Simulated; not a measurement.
Clamped-ion strain scan in Ti₂O

Computed with DFT PBE, scalar-relativistic, plane waves, PAW. The runs took a 420 eV cutoff, a Γ-centred 18×18×10 mesh and Gaussian smearing (0.15 eV). No spin polarisation. Energies are free energies at this smearing, counted from the undisturbed cell; pressure is positive in compression.

The starting cell (relaxed at this level; it needn't be the usual structure):

```
Ti O
1.0
     2.97900    0.00000    0.00000
    -1.48950    2.57989    0.00000
     0.00000    0.00000    4.80502
Ti O
2 1
Direct
  0.66667 0.33333 0.26616
  0.33333 0.66667 0.73384
  0.00000 0.00000 0.00000
```

The cell is strained by ε times the Voigt pattern (0, 0, 1, 0, 0, 0) (xx, yy, zz, yz, xz, xy; engineering shear) with fractional coordinates fixed. The cell is metallic on the mesh throughout.

```tsv
ε	ΔE (meV/atom)	stress summed along the pattern (GPa, tension positive)	pressure (GPa)
-0.1500	396.4	-77.07	43.6
-0.0750	?	-32.32	?
0.0000	0.0	-0.06	0.0
0.0375	17.5	11.73	-6.2
0.1125	136.2	28.00	-15.0
```

(1) Give the withheld values.

Results:

(1) ΔE (meV/atom) at ε = -0.0750: 87.6; pressure (GPa) at ε = -0.0750: 17.5.

Cost: 5 of the runs behind this (PBE single point; inputs of 3 atoms) took 8 to 11 s of wall time each (median 9.3 s), on one thread (processor not recorded). The program was a development build.
